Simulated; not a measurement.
Here is a calculation.

Contents of input.yaml:

```yaml
crystal:
  lattice:
    - [0.0, 3.2125, 3.2125]
    - [3.2125, 0.0, 3.2125]
    - [3.2125, 3.2125, 0.0]
  atoms:
    - { symbol: Pt, position: [0.0, 0.0, 0.0] }
    - { symbol: Sn, position: [0.75, 0.75, 0.75] }
    - { symbol: Sn, position: [0.25, 0.25, 0.25] }
hamiltonian:
  xc: pbe
  pseudopotentials: { kind: paw }
kpoints:
  mp_grid: { grid: [7, 7, 7] }
scf:
  occupations: { method: gaussian, width: 0.026 }
output:
  forces: true
  stress: true
  eigenvalues: true
```

Potentials or basis: built-in PAW.

The run is started by

```console
$ dft run input.yaml --threads 2 --pin off --max-ram 5632MiB --backend cpu --events-out ev --progress --plain --runs-dir out
```

Predict the pressure.

6.5 GPa.

What does it give for the band gap on the k mesh?

None (metal or under the smearing width).

Spin-orbit coupling is left out, which matters for the levels of Pt.
